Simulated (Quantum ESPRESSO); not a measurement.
# LaN (P4/nmm) in Quantum ESPRESSO: settings compared, part 2 of 2

Quantum ESPRESSO 7.5. The steps go on from the part before.

**3. Dielectric tensor, PBEsol**

pw.in

```
&CONTROL
  calculation = 'scf'
  prefix = 'pwscf'
  outdir = './tmp'
  pseudo_dir = './pseudo'
  tprnfor = .true.
  tstress = .true.
  disk_io = 'low'
/
&SYSTEM
  ibrav = 0
  celldm(1) = 8
  nat = 4
  ntyp = 2
  ecutwfc = 45
  ecutrho = 360
  nbnd = 24
  occupations = 'smearing'
  smearing = 'fd'
  degauss = 0.00367493
/
&ELECTRONS
  conv_thr = 8d-10
  electron_maxstep = 120
  mixing_beta = 0.5
/
ATOMIC_SPECIES
La   138.9055 la_pbesol_v1.uspp.F.UPF
N     14.0070 n_pbesol_v1.2.uspp.F.UPF
CELL_PARAMETERS alat
  1.0531644475940   0.0000000000000   0.0000000000000
  0.0000000000000   1.0531644475940   0.0000000000000
  0.0000000000000   0.0000000000000   0.8872521630302
ATOMIC_POSITIONS crystal
La     0.0000000000    0.5000000000    0.7385100000
La     0.5000000000    0.0000000000    0.2614900000
N      0.0000000000    0.0000000000    0.0000000000
N      0.5000000000    0.5000000000    0.0000000000
K_POINTS automatic
6 6 6 1 1 1
```

gamma.in

```
&CONTROL
  calculation = 'bands'
  prefix = 'pwscf'
  outdir = './tmp'
  pseudo_dir = './pseudo'
  disk_io = 'low'
  verbosity = 'high'
/
&SYSTEM
  ibrav = 0
  celldm(1) = 8
  nat = 4
  ntyp = 2
  ecutwfc = 45
  ecutrho = 360
  nbnd = 24
  occupations = 'smearing'
  smearing = 'fd'
  degauss = 0.00367493
/
&ELECTRONS
  conv_thr = 1d-08
  electron_maxstep = 120
  mixing_beta = 0.5
  diago_full_acc = .true.
  startingwfc = 'random'
/
ATOMIC_SPECIES
La   138.9055 la_pbesol_v1.uspp.F.UPF
N     14.0070 n_pbesol_v1.2.uspp.F.UPF
CELL_PARAMETERS alat
  1.0531644475940   0.0000000000000   0.0000000000000
  0.0000000000000   1.0531644475940   0.0000000000000
  0.0000000000000   0.0000000000000   0.8872521630302
ATOMIC_POSITIONS crystal
La     0.0000000000    0.5000000000    0.7385100000
La     0.5000000000    0.0000000000    0.2614900000
N      0.0000000000    0.0000000000    0.0000000000
N      0.5000000000    0.5000000000    0.0000000000
K_POINTS crystal
1
0.0 0.0 0.0 1
```

scf2.in

```
&CONTROL
  calculation = 'scf'
  prefix = 'pwscf'
  outdir = './tmp'
  pseudo_dir = './pseudo'
  tprnfor = .true.
  tstress = .true.
  disk_io = 'low'
/
&SYSTEM
  ibrav = 0
  celldm(1) = 8
  nat = 4
  ntyp = 2
  ecutwfc = 45
  ecutrho = 360
  nbnd = 24
  occupations = 'fixed'
/
&ELECTRONS
  conv_thr = 1d-13
  electron_maxstep = 120
  mixing_beta = 0.5
  startingpot = 'file'
/
ATOMIC_SPECIES
La   138.9055 la_pbesol_v1.uspp.F.UPF
N     14.0070 n_pbesol_v1.2.uspp.F.UPF
CELL_PARAMETERS alat
  1.0531644475940   0.0000000000000   0.0000000000000
  0.0000000000000   1.0531644475940   0.0000000000000
  0.0000000000000   0.0000000000000   0.8872521630302
ATOMIC_POSITIONS crystal
La     0.0000000000    0.5000000000    0.7385100000
La     0.5000000000    0.0000000000    0.2614900000
N      0.0000000000    0.0000000000    0.0000000000
N      0.5000000000    0.5000000000    0.0000000000
K_POINTS automatic
6 6 6 1 1 1
```

ph.in

```
dielectric of LaN
&INPUTPH
  prefix = 'pwscf'
  outdir = './tmp'
  tr2_ph = 1d-18
  fildyn = 'dyn'
  niter_ph = 90
  alpha_mix(1) = 0.7
  epsil = .true.
  trans = .false.
  zeu = .true.
/
0.0000000000 0.0000000000 0.0000000000
```

Potentials or basis: GBRV 1.5 PBEsol.

Run with:

```bash
$ OMP_NUM_THREADS=1 pw.x -in pw.in > pw.out
$ OMP_NUM_THREADS=1 pw.x -in gamma.in > gamma.out
$ OMP_NUM_THREADS=1 pw.x -in scf2.in > scf2.out
$ OMP_NUM_THREADS=1 ph.x -in ph.in > ph.out
```

pw.out:

```text
This program is part of the open-source Quantum ESPRESSO suite
     for quantum simulation of materials; please cite
[... 9 lines left out ...]
     --------------------
     sticks:   dense  smooth     PW     G-vecs:    dense   smooth      PW
     Sum        2025    1005    293                58099    20515    3285

     Using Slab Decomposition

     bravais-lattice index     =            0
     lattice parameter (alat)  =       8.0000  a.u.
     unit-cell volume          =     503.8594 (a.u.)^3
     number of atoms/cell      =            4
     number of atomic types    =            2
     number of electrons       =        32.00
     number of Kohn-Sham states=           24
     kinetic-energy cutoff     =      45.0000  Ry
     charge density cutoff     =     360.0000  Ry
     scf convergence threshold =      8.0E-10
     mixing beta               =       0.5000
     number of iterations used =            8  plain     mixing
[... 320 lines left out ...]
     1.9466   1.9735   9.6597  10.0771  10.1412  10.5864  10.9059  11.2000
    14.6112  14.7189  14.7208  15.0673  15.5856  15.6005  15.6342  15.6790

     the Fermi energy is    12.7610 ev

!    total energy              =    -244.93463208 Ry
     estimated scf accuracy    <          7.4E-10 Ry
     smearing contrib. (-TS)   =      -0.00000000 Ry
     internal energy E=F+TS    =    -244.93463208 Ry

     The total energy is F=E-TS. E is the sum of the following terms:
     one-electron contribution =      -2.21977242 Ry
     hartree contribution      =      20.83610019 Ry
     xc contribution           =    -108.62957550 Ry
     ewald contribution        =    -154.92138435 Ry

     convergence has been achieved in  13 iterations

     negative rho (up, down):  9.584E-02 0.000E+00

     Forces acting on atoms (cartesian axes, Ry/au):

     atom    1 type  1   force =     0.00000000    0.00000000    0.00526598
     atom    2 type  1   force =     0.00000000    0.00000000   -0.00526598
     atom    3 type  2   force =     0.00000000    0.00000000    0.00000000
     atom    4 type  2   force =     0.00000000    0.00000000   -0.00000000

     Total force =     0.007447     Total SCF correction =     0.000001

     Computing stress (Cartesian axis) and pressure

     negative rho (up, down):  9.584E-02 0.000E+00
          total   stress  (Ry/bohr**3)                   (kbar)     P=      -38.34
  -0.00028344   0.00000000   0.00000000          -41.70        0.00        0.00
   0.00000000  -0.00028344   0.00000000            0.00      -41.70        0.00
   0.00000000   0.00000000  -0.00021500            0.00        0.00      -31.63

=------------------------------------------------------------------------------=
   JOB DONE.
=------------------------------------------------------------------------------=
```

gamma.out:

```text
This program is part of the open-source Quantum ESPRESSO suite
     for quantum simulation of materials; please cite
         "P. Giannozzi et al., J. Phys.:Condens. Matter 21 395502 (2009);
         "P. Giannozzi et al., J. Phys.:Condens. Matter 29 465901 (2017);
         "P. Giannozzi et al., J. Chem. Phys. 152 154105 (2020);
[... 282 lines left out ...]
    -0.3312   0.4431   8.9554  10.6628  10.6628  10.7413  11.6103  11.6103
    13.4798  13.5338  14.5203  15.2946  15.4242  15.4242  15.4810  15.5455

=------------------------------------------------------------------------------=
   JOB DONE.
=------------------------------------------------------------------------------=
```

scf2.out:

```text
This program is part of the open-source Quantum ESPRESSO suite
     for quantum simulation of materials; please cite
[... 9 lines left out ...]
     --------------------
     sticks:   dense  smooth     PW     G-vecs:    dense   smooth      PW
     Sum        2025    1005    293                58099    20515    3285
[... 374 lines left out ...]
  -0.00028363   0.00000000   0.00000000          -41.72        0.00        0.00
   0.00000000  -0.00028363   0.00000000            0.00      -41.72        0.00
   0.00000000   0.00000000  -0.00021524            0.00        0.00      -31.66

=------------------------------------------------------------------------------=
   JOB DONE.
=------------------------------------------------------------------------------=
```

Results:

* Free energy: -3332.5054 eV
* Pressure: -3.8 GPa
* Largest force: 0.135 eV/Å
* Electronic dielectric tensor (diagonal): 10.69, 10.69, 7.53
* Born charges (mean of the diagonal): La +4.01; N -4.00 e

Forces in eV/Å, atoms in the order of the input:
```
La   0.000  0.000  0.135
La   0.000  0.000 -0.135
N    0.000  0.000  0.000
N    0.000  0.000  0.000
```

Levels at points of the mesh, in eV from the valence-band top:
| k point | band 14 | band 15 | band 16 | band 17 | band 18 | band 19 |
| --- | --- | --- | --- | --- | --- | --- |
| (0.08, 0.08, 0.08) | -1.16 | -0.66 | -0.21 | 1.85 | 2.03 | 2.87 |

Electronic dielectric tensor:
```
10.69  0.00  0.00
 0.00 10.69  0.00
 0.00  0.00  7.53
```

Born effective charge tensors (e):
atom 1, La
```
4.73 0.00 0.00
0.00 4.73 0.00
0.00 0.00 2.55
```
atom 2, La
```
4.73 0.00 0.00
0.00 4.73 0.00
0.00 0.00 2.55
```
atom 3, N
```
-4.72  0.00  0.00
 0.00 -4.72  0.00
 0.00  0.00 -2.55
```
atom 4, N
```
-4.72  0.00  0.00
 0.00 -4.72  0.00
 0.00  0.00 -2.55
```

Caveat: the cell is more than 3 GPa from zero pressure, which shifts response properties. The run has no spin-orbit coupling, so splittings on La are missing.

**4. Dielectric tensor, WC**

Edit pw.in of step 3 so:

```diff
@@ -17,2 +17,3 @@
   nbnd = 24
+  input_dft = 'wc'
   occupations = 'smearing'
@@ -27,4 +28,4 @@
 ATOMIC_SPECIES
-La   138.9055 la_pbesol_v1.uspp.F.UPF
-N     14.0070 n_pbesol_v1.2.uspp.F.UPF
+La   138.9055 la_pbe_v1.uspp.F.UPF
+N     14.0070 n_pbe_v1.2.uspp.F.UPF
 CELL_PARAMETERS alat
```

Edit gamma.in of step 3 so:

```diff
@@ -16,2 +16,3 @@
   nbnd = 24
+  input_dft = 'wc'
   occupations = 'smearing'
@@ -28,4 +29,4 @@
 ATOMIC_SPECIES
-La   138.9055 la_pbesol_v1.uspp.F.UPF
-N     14.0070 n_pbesol_v1.2.uspp.F.UPF
+La   138.9055 la_pbe_v1.uspp.F.UPF
+N     14.0070 n_pbe_v1.2.uspp.F.UPF
 CELL_PARAMETERS alat
```

Edit scf2.in of step 3 so:

```diff
@@ -17,2 +17,3 @@
   nbnd = 24
+  input_dft = 'wc'
   occupations = 'fixed'
@@ -26,4 +27,4 @@
 ATOMIC_SPECIES
-La   138.9055 la_pbesol_v1.uspp.F.UPF
-N     14.0070 n_pbesol_v1.2.uspp.F.UPF
+La   138.9055 la_pbe_v1.uspp.F.UPF
+N     14.0070 n_pbe_v1.2.uspp.F.UPF
 CELL_PARAMETERS alat
```

ph.in is that of step 3.

Potentials or basis: GBRV 1.5 PBE.

Run with:

```bash
$ OMP_NUM_THREADS=1 pw.x -in pw.in > pw.out
$ OMP_NUM_THREADS=1 pw.x -in gamma.in > gamma.out
$ OMP_NUM_THREADS=1 pw.x -in scf2.in > scf2.out
$ OMP_NUM_THREADS=1 ph.x -in ph.in > ph.out
```

pw.out:

```text
This program is part of the open-source Quantum ESPRESSO suite
     for quantum simulation of materials; please cite
         "P. Giannozzi et al., J. Phys.:Condens. Matter 21 395502 (2009);
         "P. Giannozzi et al., J. Phys.:Condens. Matter 29 465901 (2017);
         "P. Giannozzi et al., J. Chem. Phys. 152 154105 (2020);
     in publications or presentations arising from this work. More details at

     IMPORTANT: XC functional enforced from input :
     Exchange-correlation= WC
                           (   1   4  11   4   0   0   0)
     Any further DFT definition will be discarded
     Please, verify this is what you really want

     Message from routine setup:
     using ibrav=0 with symmetry is DISCOURAGED, use correct ibrav instead

     G-vector sticks info
     --------------------
     sticks:   dense  smooth     PW     G-vecs:    dense   smooth      PW
     Sum        2025    1005    293                58099    20515    3285

     Using Slab Decomposition

     bravais-lattice index     =            0
     lattice parameter (alat)  =       8.0000  a.u.
     unit-cell volume          =     503.8594 (a.u.)^3
     number of atoms/cell      =            4
     number of atomic types    =            2
     number of electrons       =        32.00
     number of Kohn-Sham states=           24
     kinetic-energy cutoff     =      45.0000  Ry
     charge density cutoff     =     360.0000  Ry
     scf convergence threshold =      8.0E-10
     mixing beta               =       0.5000
     number of iterations used =            8  plain     mixing
     Exchange-correlation= WC
[... 90 lines left out ...]

     Self-consistent Calculation

     iteration #  1     ecut=    45.00 Ry     beta= 0.50
     Davidson diagonalization with overlap
     ethr =  1.00E-02,  avg # of iterations =  2.0

     negative rho (up, down):  1.331E-01 0.000E+00
[... 136 lines left out ...]
     iteration # 16     ecut=    45.00 Ry     beta= 0.50
     Davidson diagonalization with overlap
     ethr =  3.13E-12,  avg # of iterations =  4.0

     negative rho (up, down):  8.747E-02 0.000E+00

     End of self-consistent calculation

          k = 0.0791 0.0791 0.0939 (  2570 PWs)   bands (ev):

   -19.4911 -19.1296  -3.8791  -3.7606  -3.6118  -2.8100  -2.5803  -2.5412
    -0.1620   0.6553   9.0984  10.3462  10.5642  10.7010  11.1982  11.6558
    13.7055  13.8872  14.7574  14.8731  15.3225  15.5302  15.6318  15.6581
[... 99 lines left out ...]
   -19.2271 -19.2199  -4.4627  -4.3399  -3.7365  -3.4809  -3.2120  -3.0835
     1.9046   1.9314   9.6653  10.0820  10.1480  10.5939  10.9120  11.2088
    14.6221  14.7289  14.7353  15.0887  15.6499  15.6565  15.7047  15.7484

     the Fermi energy is    12.7670 ev

!    total energy              =    -245.42427297 Ry
     estimated scf accuracy    <          1.1E-10 Ry
     smearing contrib. (-TS)   =      -0.00000000 Ry
     internal energy E=F+TS    =    -245.42427297 Ry

     The total energy is F=E-TS. E is the sum of the following terms:
     one-electron contribution =      -2.16840479 Ry
     hartree contribution      =      20.82575823 Ry
     xc contribution           =    -109.16024206 Ry
     ewald contribution        =    -154.92138435 Ry

     convergence has been achieved in  16 iterations

     negative rho (up, down):  8.747E-02 0.000E+00

     Forces acting on atoms (cartesian axes, Ry/au):

     atom    1 type  1   force =     0.00000000    0.00000000    0.00320101
     atom    2 type  1   force =     0.00000000    0.00000000   -0.00320101
     atom    3 type  2   force =     0.00000000    0.00000000    0.00000000
     atom    4 type  2   force =     0.00000000    0.00000000    0.00000000

     Total force =     0.004527     Total SCF correction =     0.000009

     Computing stress (Cartesian axis) and pressure

     negative rho (up, down):  8.747E-02 0.000E+00
          total   stress  (Ry/bohr**3)                   (kbar)     P=      -32.33
  -0.00023454   0.00000000   0.00000000          -34.50        0.00        0.00
   0.00000000  -0.00023454   0.00000000            0.00      -34.50        0.00
   0.00000000   0.00000000  -0.00019025            0.00        0.00      -27.99

=------------------------------------------------------------------------------=
   JOB DONE.
=------------------------------------------------------------------------------=
```

gamma.out:

```text
This program is part of the open-source Quantum ESPRESSO suite
     for quantum simulation of materials; please cite
         "P. Giannozzi et al., J. Phys.:Condens. Matter 21 395502 (2009);
         "P. Giannozzi et al., J. Phys.:Condens. Matter 29 465901 (2017);
         "P. Giannozzi et al., J. Chem. Phys. 152 154105 (2020);
[... 288 lines left out ...]
    -0.3750   0.4040   8.9569  10.6663  10.6663  10.7498  11.6188  11.6188
    13.4762  13.5281  14.5496  15.3283  15.4926  15.4926  15.4952  15.6062

=------------------------------------------------------------------------------=
   JOB DONE.
=------------------------------------------------------------------------------=
```

scf2.out:

```text
This program is part of the open-source Quantum ESPRESSO suite
     for quantum simulation of materials; please cite
         "P. Giannozzi et al., J. Phys.:Condens. Matter 21 395502 (2009);
         "P. Giannozzi et al., J. Phys.:Condens. Matter 29 465901 (2017);
         "P. Giannozzi et al., J. Chem. Phys. 152 154105 (2020);
[... 480 lines left out ...]
   0.00000000  -0.00023456   0.00000000            0.00      -34.50        0.00
   0.00000000   0.00000000  -0.00019030            0.00        0.00      -27.99

=------------------------------------------------------------------------------=
   JOB DONE.
=------------------------------------------------------------------------------=
```

Results:

```
Free energy                             : -3339.1673 eV
Pressure                                : -3.2 GPa
Largest force                           : 0.082 eV/Å
Electronic dielectric tensor (diagonal) : 10.72, 10.72, 7.54
Born charges (mean of the diagonal)     : La +4.01; N -4.00 e
```

Forces in eV/Å, atoms in the order of the input:
```
La   0.000  0.000  0.082
La   0.000  0.000 -0.082
N    0.000  0.000  0.000
N    0.000  0.000  0.000
```

Levels at points of the mesh, in eV from the valence-band top:
```csv
k point,band 14,band 15,band 16,band 17,band 18,band 19
"(0.08, 0.08, 0.08)",-1.16,-0.67,-0.21,1.84,2.02,2.89
```

Electronic dielectric tensor:
```
10.72  0.00  0.00
 0.00 10.72  0.00
 0.00  0.00  7.54
```

Born effective charge tensors (e):
atom 1, La
```
4.74 0.00 0.00
0.00 4.74 0.00
0.00 0.00 2.55
```
atom 2, La
```
4.74 0.00 0.00
0.00 4.74 0.00
0.00 0.00 2.55
```
atom 3, N
```
-4.72  0.00  0.00
 0.00 -4.72  0.00
 0.00  0.00 -2.55
```
atom 4, N
```
-4.72  0.00  0.00
 0.00 -4.72  0.00
 0.00  0.00 -2.55
```

Caveat: the potentials were made for another functional, which shifts forces and pressure; the cell is more than 3 GPa from zero pressure, which shifts response properties. Spin-orbit coupling is left out, which matters for the levels of La.

**5. Overview**

```tsv
level	potentials or basis	form of the LDA correlation	pressure (GPa)	largest force (eV/Å)
LDA	GBRV 1.5 LDA	PZ81	-6.3	0.22
PBEsol	GBRV 1.5 PBEsol	-	-3.8	0.14
WC	GBRV 1.5 PBE	-	-3.2	0.08
```

Alike in all rows: task dielectric tensor; no spin polarisation; cell as given; k mesh 6 × 6 × 6, shifted; cutoff (eV) 612; smearing fermi-dirac 0.05 eV.

Caveats: the cell is more than 3 GPa from zero pressure, which shifts response properties; the potentials were made for another functional, which shifts forces and pressure (some runs).

Absolute energies hang on the potentials; compare differences alone.
